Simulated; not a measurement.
The system is ZnPt.

```
CELL_PARAMETERS angstrom
2.86400 0.00000 0.00000
0.00000 2.86400 0.00000
0.00000 0.00000 3.51000
ATOMIC_POSITIONS crystal
Pt 0.00000 0.00000 0.00000
Zn 0.50000 0.50000 0.50000
```

Base run:

```yaml
Program: an electronic-structure code
Functional: BLYP
Potentials_or_basis: built-in PAW
Cutoff: 420 eV
Density_cutoff: 1680 eV
k_mesh: 9 × 9 × 8
Occupations: fermi-dirac, width 0.05 eV
Spin: no spin polarisation
```

Its results: band gap on the k mesh none (metal or under the smearing width); pressure 12.8 GPa.

Problem. The run is repeated on the same cell with these changes: functional from BLYP to PBEsol. What comes out?

Solution. Band gap on the k mesh none (metal or under the smearing width); pressure -5.8 GPa.

PBEsol binds more tightly than BLYP, so the same cell stands under less pressure.

Caveats: the PAW data sets come from PBE, with cores solved anew for the run's functional, which leaves a small shift of forces and pressure; the potentials were made for another functional, which shifts forces and pressure (some runs).

Not every run made on this cell is shown here.

Wall times with 2 atoms in the input: PBEsol band structure, 2.4 s on 2 threads of Arm Neoverse V2; BLYP band structure, 3 s on 2 threads of Arm Neoverse V1. The times give a sense of scale, and aren't a controlled comparison. The hosts were shared, and the program was a development build.
